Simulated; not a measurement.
# TiO2: constraining the magnetisation

Aim: map the free energy of TiO2 against its total moment. A free run comes first, then runs with N↑ − N↓ held fixed. System: TiO$_{2}$, its deposited structure (space group I4_1/amd); the cell holds 6 atoms. Source: COD entry 9015929; the sample's temperature and pressure aren't taken into account.

Method: DFT r2SCAN, PAW, plane waves, scalar-relativistic.

**Experimental background.**

**Q: What are the cell and the bond lengths?**

A: Anatase is tetragonal, space group I4₁/amd, with compiled cell edges a = 3.7842 Å and c = 9.5146 Å [6]. A compiled EXAFS result, taken at the Ti K edge, puts the six nearest oxygens at an average of 1.97 Å from titanium [7]; the shell in fact consists of four shorter and two slightly longer bonds. The handbook density of 3.84 g/cm³ [8] is a little over 1% below what this cell implies for stoichiometric TiO₂. The density therefore suits a rough check only.

**Q: Where does direct optical absorption set in?**

A: Ellipsometry at 20 K on an undoped single crystal shows a sharp peak at 3.79 eV for light polarized perpendicular to c, with an Urbach tail below it, and a broader feature at 4.61 eV [5]. For light polarized along c the peak is at 4.13 eV [5]. The 3.79 and 4.13 eV peaks stay in place in a crystal n-doped to 2 × 10¹⁹ cm⁻³ [5]. The source reports strongly bound excitons in anatase [5], so the 3.79 eV peak is not the direct quasiparticle gap, which lies higher by roughly 0.2 eV. The smallest gap is indirect and lies below the peak.

**Q: Where are the Raman lines?**

A: In a commercial powder with crystallites of about 200 nm, excited at 514.5 nm, the Eg modes are at 143.0 (at 298 K), 197.8 and 638.4 cm⁻¹, and the lower B1g mode is at 394.8 cm⁻¹, all at room temperature and within ±0.6 cm⁻¹ [2]. A single position, 516.1 cm⁻¹, is given for both A1g and the upper B1g mode [2], so it cannot test the splitting between them.

**Q: How do the infrared modes respond to strain?**

A: Single-crystal values quoted from earlier work put the two transverse Eu modes at 262.0 and 435 cm⁻¹, and the A2u mode at 367 cm⁻¹ [9]. Epitaxial films on (110) NdGaO₃, stretched in the plane and compressed along c, have lower Eu frequencies at room temperature. In a 20 nm film strained by 1.67% along a and 1.44% along b, the lower mode is at 242.7 or 244.6 cm⁻¹, depending on polarization, and the upper one at 425.8 or 424.9 cm⁻¹ [9]. In films of 80 and 100 nm, with strains of 0.8% or less, the lower mode lies between 252.8 and 257.3 cm⁻¹ [9]. The source regards the shifts in these two films as equal within error, and argues from the small Eu shifts that a dramatic softening of the A2u mode is unlikely [9].

**Q: What is its thermochemistry at room temperature?**

A: Compiled values give an enthalpy of formation from the elements of −224.6 kcal/mol at 298.15 K [1], a standard entropy of 49.9 J/(mol K) at 298 K [3] and a heat capacity Cp of 55.3 J/(mol K) at 298.15 K [4]. The enthalpy is too coarse a test for the energy difference between anatase and rutile, which is only a few kJ/mol.

Sources

[1] a printed reference work, on thermochemical properties of inorganic elements and compounds
[2] "Contactless Temperature Sensing at the Microscale Based on Titanium Dioxide Raman Thermometry" (2021, doi:10.3390/bios11040102)
[3] a printed reference work, on thermochemistry of titanium hydride, halides, oxides, carbide, nitride
[4] a printed reference work, on heat capacities of inorganic compounds
[5] "Strongly bound excitons in anatase TiO2 single crystals and nanoparticles" (2016, arXiv:1601.01244)
[6] a printed reference work, on octahedral connectivity and titanium dioxide polymorph structures
[7] a printed reference work, on structure of silica sonogels and aerogels
[8] a printed reference work, on physical properties and thermochemistry of common oxides
[9] "No clear evidence of ferroelectric order in tensile-strained anatase-TiO2 thin films grown on (110) NdGaO3 substrates" (2016, arXiv:1602.02571)

This is context; the session makes no direct comparison.

**1. Starting point**

The structure is tetragonal, space group I4_1/amd (No. 141). Conventional cell: a = 3.784 Å, b = 3.784 Å, c = 9.514 Å, α = 90.00°, β = 90.00°, γ = 90.00°. Ti (site symmetry -4m2) has 6 O at 1.93 to 1.98 Å as nearest neighbours. O (site symmetry 2mm) is surrounded by 3 Ti at 1.93 to 1.98 Å.

Structure file:

```
Ti O
1.0
    -1.89225    1.89225    4.75715
     1.89225   -1.89225    4.75715
     1.89225    1.89225   -4.75715
Ti O
2 4
Direct
  0.00000 0.00000 0.00000
  0.75000 0.25000 0.50000
  0.20806 0.20806 0.00000
  0.95806 0.45806 0.50000
  0.54194 0.04194 0.50000
  0.79194 0.79194 0.00000
```

Labels such as O6 number the atoms in the order of the input file.

Each fixed run starts with its moment spread in parallel over the d and f atoms; the search for lower states is off.

Site moments are integrals over atomic spheres and don't add up to the total.

**2. Parallel moments, free total moment**

input.yaml reads:

```yaml
crystal:
  lattice:
    - [-1.89225, 1.89225, 4.75715]
    - [1.89225, -1.89225, 4.75715]
    - [1.89225, 1.89225, -4.75715]
  atoms:
    - { symbol: Ti, position: [0.0, 0.0, 0.0], spin: 1.0 }
    - { symbol: Ti, position: [0.75, 0.25, 0.5], spin: 1.0 }
    - { symbol: O, position: [0.20806, 0.20806, 0.0] }
    - { symbol: O, position: [0.95806, 0.45806, 0.5] }
    - { symbol: O, position: [0.54194, 0.04194, 0.5] }
    - { symbol: O, position: [0.79194, 0.79194, 0.0] }
magnetization:
  spin_polarized: true
hamiltonian:
  xc: r2scan
  pseudopotentials: { kind: paw }
basis:
  ecutwfc: 500
kpoints:
  mp_grid: { grid: [5, 5, 6] }
scf:
  occupations: { method: fermi_dirac, width: 0.03 }
  lower_state_search: "off"
output:
  forces: true
  stress: true
```

The program printed (excerpt; [...] marks lines left out):

```text
Warning: crystal.symmetry: narrowed to the stabiliser of the k-point mesh — unitary ops 16 → 4; excluded 12 operations that carry a point of the 5×5×6 mesh (shift [0, 0, 0]) off the mesh (the run samples exactly the mesh kpoints.mp_grid names, as under crystal.symmetry.detect: false, and [...]
basis.fft_grid_basis auto: the FFT boxes are laid along the combinations [[1, 0, 1], [0, 1, 1], [0, 0, 1]] of the cell's own vectors, 3.784, 3.784 and 5.458 Å long. The dense box has 30×30×40 points. Along the cell's own vectors, as sized, it would have 40×40×40, 1.78 times as many. [...]
Pseudopotentials: kind: paw
Pseudopotential: Ti, paw, valence charge 12, recommended cutoff 500 eV (meta_gga), Ti.paw
Pseudopotential: O, paw, valence charge 6, recommended cutoff 500 eV (meta_gga), O.paw
Functional definition: r2SCAN
[...]
Crystal: 6 atoms, lattice volume = 68.134 Å³
Basis set: ecut = 500 eV, 1693 PW (Γ), FFT grids on a1+a3, a2+a3, a3, exchange–correlation on 120×120×160 points (64 copies of the dense FFT grid, shifted against one another)
Bands: 31, of which v1, the nominal top of the filled ones, is band 24 counted from 1 (23 counted from 0)
Symmetry: 4 space group operations
k-points: 48 of 150
[...]
Starting moments: Σ|m| = 2 μB on 2 of 6 sites
[...]
SCF iter   1: F=-7290.736611 eV  HF=-7292.393087 eV  |F-HF|=1.66e0  |Δ(HF+E_count)|=         —  Δρ=6.21e-2 (↑6.21e-2 ↓5.32e-2)  dr2=4.26e0  dr2_τ=2.32e-1  dr2_m=1.16e0  M=0.000 μB ∫|m|=0.467 μB  β_m=0.30  ethr=3.10e-3  ⟨swp⟩=6.0  Hψ=12617  notcnv=0
[...]
spin-set hold released at iteration 7 (site moments contracting): the magnetisation degrees of freedom join the quasi-Newton model from the next iteration; the mixer history was flushed
[...]
SCF iter  17: F=-7292.661710 eV  HF=-7292.661710 eV  |F-HF|=1.36e-11  |Δ(HF+E_count)|=  3.96e-10  Δρ=2.27e-7 (↑1.90e-7 ↓2.27e-7)  dr2=1.73e-11  dr2_τ=9.17e-13  dr2_m=2.32e-11  M=0.000 μB ∫|m|=0.000 μB  ethr=1.00e-12  ⟨swp⟩=1.0  Hψ=7776  notcnv=0
WARN: the starting moments were not kept: the SCF closed with an absolute magnetisation of 4.5e-6 μB, where they sum to 2 μB in size (2 sites). That is at most 0.1 of that sum. Measured as dr2_m measures the in/out step, that magnetisation stands 4.6e-12 eV from none, at or under the [...]
this state was not tested for a lower state beside it, because the mixer in use, unlike msr1, does not test its closes by its own steps (another_mixer; see scf.mixing.algorithm and scf.lower_state_search)
SCF converged after 17 iterations
Magnetization: 0.0000 μB (24.0000 up, 24.0000 down)
Absolute magnetization: 0.0000 μB (∫|ρ↑−ρ↓|, with the PAW one-centre terms)
Spin contamination: 0.0000 ħ² per cell (⟨S²⟩ above its minimum at these occupations)
Per-site moments (μB) at R_I (Å): [(-3.205200399607611e-7, 0.7977194148083705), (-3.205200397974439e-7, 0.7977194148083705), (2.8899860135924993e-7, 0.7977194148083705), (2.8899860134280394e-7, 0.7977194148083705), (2.889986012796303e-7, 0.7977194148083705), (2.8899860137703656e-7, [...]
Free energy (F): -7292.661710 eV
[...]
E sigma→0 (E₀):  -7292.661710 eV
Fermi energy:    8.227764 eV
[...]
--- Forces (eV/Å), atoms counted from 1 ---
  atom   1  Ti    -0.00006506     0.00006506     0.00000000
  atom   2  Ti     0.00006506    -0.00006506     0.00000000
  atom   3  O     -0.00001760    -0.00004728     0.01629011
  atom   4  O     -0.00004728    -0.00001760     0.01629011
  atom   5  O      0.00001760     0.00004728    -0.01629011
  atom   6  O      0.00004728     0.00001760    -0.01629011
[...]
--- Stress (GPa, compression-positive) ---
        0.186842       0.000473      -0.000514
        0.000473       0.186842      -0.000514
       -0.000514      -0.000514       1.166588
  P = ⅓ Tr σ = 0.5134 GPa (5.134 kbar)
```

It took 10 s on 2 threads of an x86-64 CPU, shared host; peak memory 0.7 GiB.

Site moments Ti1 0.00, Ti2 0.00 μB, total 0.00 μB.

**3. Total moment fixed at 0 μB**

input.yaml: that of step 2 with these lines changed.

```diff
@@ -6,4 +6,4 @@
   atoms:
-    - { symbol: Ti, position: [0.0, 0.0, 0.0], spin: 1.0 }
-    - { symbol: Ti, position: [0.75, 0.25, 0.5], spin: 1.0 }
+    - { symbol: Ti, position: [0.0, 0.0, 0.0] }
+    - { symbol: Ti, position: [0.75, 0.25, 0.5] }
     - { symbol: O, position: [0.20806, 0.20806, 0.0] }
@@ -14,2 +14,4 @@
   spin_polarized: true
+  initial_magnetization: 0
+  spin_locking: { lock_magnetization: hard }
 hamiltonian:
@@ -24,2 +26,3 @@
   lower_state_search: "off"
+  max_iter: 150
 output:
```

The program printed (excerpt; [...] marks lines left out):

```text
[... 1 line as in an earlier run ...]
Warning: output.stress: scf.convergence.dr2_threshold = 1e-7 eV (the SCF's general default) is looser than the 6e-10 eV advised for a printed stress (1e-10 eV for each atom of the cell: 6). What an SCF threshold leaves in a stress goes as its square root, and in the free energy as the [...]
[... 13 lines as in an earlier run ...]
Bands: 30, of which v1, the nominal top of the filled ones, is band 24 counted from 1 (23 counted from 0)
[... 12 lines as in an earlier run ...]
SCF iter   1: F=—  HF=-7292.897173 eV  |F-HF|=—  |Δ(HF+E_count)|=         —  Δρ=3.87e-2 (↑3.87e-2 ↓3.87e-2)  dr2=4.29e0  dr2_τ=1.86e-1  dr2_m=0.00e0  M=0.000 μB ∫|m|=0.000 μB  β_m=0.30  ethr=3.10e-3  ⟨swp⟩=6.0  Hψ=5932  notcnv=0
[...]
SCF iter   8: F=-7292.661710 eV  HF=-7292.661710 eV  |F-HF|=3.88e-9  |Δ(HF+E_count)|=   1.05e-8  Δρ=2.98e-6 (↑2.98e-6 ↓2.98e-6)  dr2=1.09e-8  dr2_τ=6.87e-10  dr2_m=0.00e0  M=0.000 μB ∫|m|=0.000 μB  ethr=2.08e-10  ⟨swp⟩=4.0  Hψ=4693  notcnv=0
[...]
Magnetization: 0.0000 μB (24.0000 up, 24.0000 down)
Absolute magnetization: 0.0000 μB (∫|ρ↑−ρ↓|)
Spin contamination: 0.0000 ħ² per cell (⟨S²⟩ above its minimum at these occupations)
Per-site moments (μB) at R_I (Å): [(0.0, 0.7977194148083705), (0.0, 0.7977194148083705), (0.0, 0.7977194148083705), (0.0, 0.7977194148083705), (0.0, 0.7977194148083705), (0.0, 0.7977194148083706)]
Free energy (F): -7292.661710 eV
[...]
E sigma→0 (E₀):  -7292.661710 eV
Fermi energy:    8.227717 (↑ 8.227717, ↓ 8.227717) eV
[...]
--- Forces (eV/Å), atoms counted from 1 ---
  atom   1  Ti    -0.00006453     0.00006453     0.00000000
  atom   2  Ti     0.00006453    -0.00006453     0.00000000
  atom   3  O     -0.00001744    -0.00004749     0.01628142
  atom   4  O     -0.00004749    -0.00001744     0.01628142
  atom   5  O      0.00001744     0.00004749    -0.01628142
  atom   6  O      0.00004749     0.00001744    -0.01628142
[...]
--- Stress (GPa, compression-positive) ---
        0.186327       0.000473      -0.000512
        0.000473       0.186327      -0.000512
       -0.000512      -0.000512       1.166544
  P = ⅓ Tr σ = 0.5131 GPa (5.131 kbar)
```

It took 2.6 s on 2 threads of an x86-64 CPU, shared host; peak memory 0.67 GiB.

Moments: Ti1 0.00, Ti2 0.00 μB; total 0.00 μB per cell; the free energy is that of step 2 within 0.5 meV.

**4. Total moment fixed at 4 μB**

input.yaml: that of step 3 with these lines changed.

```diff
@@ -6,4 +6,4 @@
   atoms:
-    - { symbol: Ti, position: [0.0, 0.0, 0.0] }
-    - { symbol: Ti, position: [0.75, 0.25, 0.5] }
+    - { symbol: Ti, position: [0.0, 0.0, 0.0], spin: 2.0 }
+    - { symbol: Ti, position: [0.75, 0.25, 0.5], spin: 2.0 }
     - { symbol: O, position: [0.20806, 0.20806, 0.0] }
@@ -14,3 +14,3 @@
   spin_polarized: true
-  initial_magnetization: 0
+  initial_magnetization: 4
   spin_locking: { lock_magnetization: hard }
```

The program printed (excerpt; [...] marks lines left out):

```text
[... 1 line as in an earlier run ...]
Warning: This run holds its total moment fixed (magnetization.spin_locking.lock_magnetization: hard) and mixes its density by anderson or broyden (scf.mixing.algorithm, typed or taken by auto). Slabs with a fixed moment have converged under broyden above another state at the same moment, [...]
[... 14 lines as in an earlier run ...]
Bands: 32, of which v1, the nominal top of the filled ones, is band 24 counted from 1 (23 counted from 0)
[... 10 lines as in an earlier run ...]
Starting moments: Σ|m| = 4 μB on 2 of 6 sites
[... 2 lines as in an earlier run ...]
SCF iter   1: F=—  HF=-7283.763363 eV  |F-HF|=—  |Δ(HF+E_count)|=         —  Δρ=9.27e-2 (↑3.24e-2 ↓9.27e-2)  dr2=6.15e0  dr2_τ=1.79e-1  dr2_m=1.78e0  M=4.000 μB ∫|m|=4.002 μB  β_m=1.20  ethr=3.10e-3  ⟨swp⟩=6.2  Hψ=12555  notcnv=0
[...]
spin=Collinear: Kerker preconditioning applied to the charge; magnetization (m = ρ↑ − ρ↓) channel mixes plain (no charge-response kernel on spin).
[...]
Spin contamination: 0.0119 ħ² per cell (⟨S²⟩ above its minimum at these occupations)
Per-site moments (μB) at R_I (Å): [(0.6463522008137621, 0.7977194148083705), (0.646352200813762, 0.7977194148083705), (0.4710348303298003, 0.7977194148083705), (0.47103483032980004, 0.7977194148083705), (0.4710348303297998, 0.7977194148083705), (0.4710348303298001, 0.7977194148083706)]
Free energy (F): -7284.023650 eV
[...]
E sigma→0 (E₀):  -7284.015643 eV
Entropy (-TS):   -0.016014 eV (-2.669 meV/atom)
Fermi energy:    9.125224 (↑ 11.884546, ↓ 6.365903) eV
[... 17 lines left out: energy terms ...]
--- Forces (eV/Å), atoms counted from 1 ---
  atom   1  Ti    -0.01036869     0.01036869     0.00000000
  atom   2  Ti     0.01036869    -0.01036869     0.00000000
  atom   3  O     -0.00772722     0.02212327     0.98259507
  atom   4  O      0.02212327    -0.00772722     0.98259507
  atom   5  O      0.00772722    -0.02212327    -0.98259507
  atom   6  O     -0.02212327     0.00772722    -0.98259507
[...]
--- Stress (GPa, compression-positive) ---
       26.848508      -0.076205       0.118467
       -0.076205      26.848508       0.118467
        0.118736       0.118736      26.768915
  P = ⅓ Tr σ = 26.8220 GPa (268.220 kbar)
```

Run time: 7.9 s. Hardware: 2 threads, shared host; peak memory 0.7 GiB.

Site moments Ti1 0.65, Ti2 0.65, O3 0.47, O4 0.47, O5 0.47, O6 0.47 μB, total 4.00 μB; the free energy is 8638 meV per cell above that of step 2.

**5. Total moment fixed at 2 μB**

input.yaml: that of step 4 with these lines changed.

```diff
@@ -6,4 +6,4 @@
   atoms:
-    - { symbol: Ti, position: [0.0, 0.0, 0.0], spin: 2.0 }
-    - { symbol: Ti, position: [0.75, 0.25, 0.5], spin: 2.0 }
+    - { symbol: Ti, position: [0.0, 0.0, 0.0], spin: 1.0 }
+    - { symbol: Ti, position: [0.75, 0.25, 0.5], spin: 1.0 }
     - { symbol: O, position: [0.20806, 0.20806, 0.0] }
@@ -14,3 +14,3 @@
   spin_polarized: true
-  initial_magnetization: 4
+  initial_magnetization: 2
   spin_locking: { lock_magnetization: hard }
```

The program printed (excerpt; [...] marks lines left out):

```text
[... 27 lines as in an earlier run ...]
Starting moments: Σ|m| = 2 μB on 2 of 6 sites
[... 2 lines as in an earlier run ...]
SCF iter   1: F=—  HF=-7288.683615 eV  |F-HF|=—  |Δ(HF+E_count)|=         —  Δρ=4.81e-2 (↑3.48e-2 ↓4.81e-2)  dr2=2.62e0  dr2_τ=1.26e-1  dr2_m=5.04e-1  M=2.000 μB ∫|m|=2.005 μB  β_m=1.20  ethr=3.10e-3  ⟨swp⟩=6.0  Hψ=12233  notcnv=0
[...]
[... 1 line as in an earlier run ...]
[...]
SCF iter  15: F=-7288.921553 eV  HF=-7288.921553 eV  |F-HF|=4.99e-8  |Δ(HF+E_count)|=   7.69e-8  Δρ=4.39e-6 (↑3.98e-6 ↓4.39e-6)  dr2=2.20e-8  dr2_τ=5.35e-10  dr2_m=5.02e-10  M=2.000 μB ∫|m|=2.018 μB  ethr=2.08e-10  ⟨swp⟩=3.9  Hψ=8543  notcnv=0
[...]
[... 1 line as in an earlier run ...]
SCF converged after 15 iterations
Magnetization: 2.0000 μB (25.0000 up, 23.0000 down)
Absolute magnetization: 2.0141 μB (∫|ρ↑−ρ↓|, with the PAW one-centre terms)
[...]
Free energy (F): -7288.921553 eV
[...]
E sigma→0 (E₀):  -7288.913809 eV
Entropy (-TS):   -0.015489 eV (-2.581 meV/atom)
Fermi energy:    8.778188 (↑ 10.946389, ↓ 6.609986) eV
[...]
--- Forces (eV/Å), atoms counted from 1 ---
  atom   1  Ti    -0.02142024     0.02142024     0.00000000
  atom   2  Ti     0.02142024    -0.02142024     0.00000000
  atom   3  O     -0.01223623     0.01043097     0.59425406
  atom   4  O      0.01043097    -0.01223623     0.59425406
  atom   5  O      0.01223623    -0.01043097    -0.59425406
  atom   6  O     -0.01043097     0.01223623    -0.59425406
[...]
--- Stress (GPa, compression-positive) ---
       11.678971      -0.043858      -0.001466
       -0.043858      11.678971      -0.001466
       -0.001532      -0.001532      13.090587
  P = ⅓ Tr σ = 12.1495 GPa (121.495 kbar)
```

Wall time 7 s (2 threads, shared host); peak memory 0.69 GiB.

Moments: Ti1 0.33, Ti2 0.33, O3 0.24, O4 0.24, O5 0.24, O6 0.24 μB; total 2.00 μB per cell; the free energy is 3740 meV per cell above that of step 2.

**6. Parallel moments scaled by 0.1, free total moment**

input.yaml: that of step 5 with these lines changed.

```diff
@@ -6,4 +6,4 @@
   atoms:
-    - { symbol: Ti, position: [0.0, 0.0, 0.0], spin: 1.0 }
-    - { symbol: Ti, position: [0.75, 0.25, 0.5], spin: 1.0 }
+    - { symbol: Ti, position: [0.0, 0.0, 0.0], spin: 0.1 }
+    - { symbol: Ti, position: [0.75, 0.25, 0.5], spin: 0.1 }
     - { symbol: O, position: [0.20806, 0.20806, 0.0] }
@@ -14,4 +14,2 @@
   spin_polarized: true
-  initial_magnetization: 2
-  spin_locking: { lock_magnetization: hard }
 hamiltonian:
@@ -26,3 +24,2 @@
   lower_state_search: "off"
-  max_iter: 150
 output:
```

The program printed (excerpt; [...] marks lines left out):

```text
[... 25 lines as in an earlier run ...]
Starting moments: Σ|m| = 0.2 μB on 2 of 6 sites
[... 2 lines as in an earlier run ...]
SCF iter   1: F=-7290.752391 eV  HF=-7292.892143 eV  |F-HF|=2.14e0  |Δ(HF+E_count)|=         —  Δρ=3.96e-2 (↑3.96e-2 ↓3.82e-2)  dr2=4.29e0  dr2_τ=1.86e-1  dr2_m=1.16e-2  M=0.000 μB ∫|m|=0.047 μB  β_m=0.30  ethr=3.10e-3  ⟨swp⟩=6.1  Hψ=12635  notcnv=0
[...]
spin-set hold released at iteration 7 (site moments contracting): the magnetisation degrees of freedom join the quasi-Newton model from the next iteration; the mixer history was flushed
[...]
SCF iter  16: F=-7292.661710 eV  HF=-7292.661710 eV  |F-HF|=6.37e-12  |Δ(HF+E_count)|=  5.95e-10  Δρ=1.08e-7 (↑1.08e-7 ↓8.08e-8)  dr2=1.38e-12  dr2_τ=2.38e-13  dr2_m=4.77e-12  M=0.000 μB ∫|m|=0.000 μB  ethr=1.00e-12  ⟨swp⟩=1.0  Hψ=7776  notcnv=0
[...]
WARN: the starting moments were not kept: the SCF closed with an absolute magnetisation of 2.1e-6 μB, where they sum to 0.2 μB in size (2 sites). That is at most 0.1 of that sum. Measured as dr2_m measures the in/out step, that magnetisation stands 7.7e-13 eV from none, at or under the [...]
Absolute magnetization: 0.0000 μB (∫|ρ↑−ρ↓|, with the PAW one-centre terms)
Spin contamination: 0.0000 ħ² per cell (⟨S²⟩ above its minimum at these occupations)
Per-site moments (μB) at R_I (Å): [(-2.1094433862541005e-7, 0.7977194148083705), (-2.1094433862807993e-7, 0.7977194148083705), (7.927095904673489e-8, 0.7977194148083705), (7.927095912443145e-8, 0.7977194148083705), (7.927095899330711e-8, 0.7977194148083705), (7.927095909973791e-8, [...]
Free energy (F): -7292.661710 eV
[...]
E sigma→0 (E₀):  -7292.661710 eV
Fermi energy:    8.227766 eV
[... 17 lines left out: energy terms ...]
--- Forces (eV/Å), atoms counted from 1 ---
  atom   1  Ti    -0.00006506     0.00006506     0.00000000
  atom   2  Ti     0.00006506    -0.00006506     0.00000000
  atom   3  O     -0.00001760    -0.00004728     0.01629019
  atom   4  O     -0.00004728    -0.00001760     0.01629019
  atom   5  O      0.00001760     0.00004728    -0.01629019
  atom   6  O      0.00004728     0.00001760    -0.01629019
[...]
--- Stress (GPa, compression-positive) ---
        0.186838       0.000473      -0.000514
        0.000473       0.186838      -0.000514
       -0.000514      -0.000514       1.166615
  P = ⅓ Tr σ = 0.5134 GPa (5.134 kbar)
```

Run time: 9.7 s. Hardware: 2 threads of an x86-64 CPU, shared host; peak memory 0.7 GiB.

Site moments Ti1 0.00, Ti2 0.00 μB, total 0.00 μB; the free energy is that of step 2 within 0.5 meV.

**7. All fixed-moment runs in order of M**

```
M (μB/cell)  above lowest (meV/cell)  moments of Ti1 Ti2 O3 O4 O5 O6 (μB)  pressure (GPa)
       0.00                        0        0.00 0.00 0.00 0.00 0.00 0.00             0.5
       2.00                     3740        0.33 0.33 0.24 0.24 0.24 0.24            12.1
       4.00                     8638        0.65 0.65 0.47 0.47 0.47 0.47            26.8
```

The 5 runs of this session took 37 s in all, from 2.6 s to 10 s each.

M (μB), meV per cell and a bar:
```
     0.00          0 
     2.00       3740 #############
     4.00       8638 ##############################
```

**8. Summary of results**

| quantity | value |
| --- | --- |
| lowest fixed-moment run | M = 0.00 μB, 0 meV above the lowest run |
| free runs end at | 0.00 μB (0 meV), 0.00 μB (0 meV) |
| cost of M = 0 (from this start; opposed moments can cost less) | 0 meV per cell |
| cost of the largest M | 8638 meV per cell at 4.00 μB |

What this shows: Of the moments tried, 0.00 μB costs least. The free SCF ends at 0.00 μB, and no fixed run lies below it. The mesh has less symmetry than the lattice, which lowers the symmetry of the run.
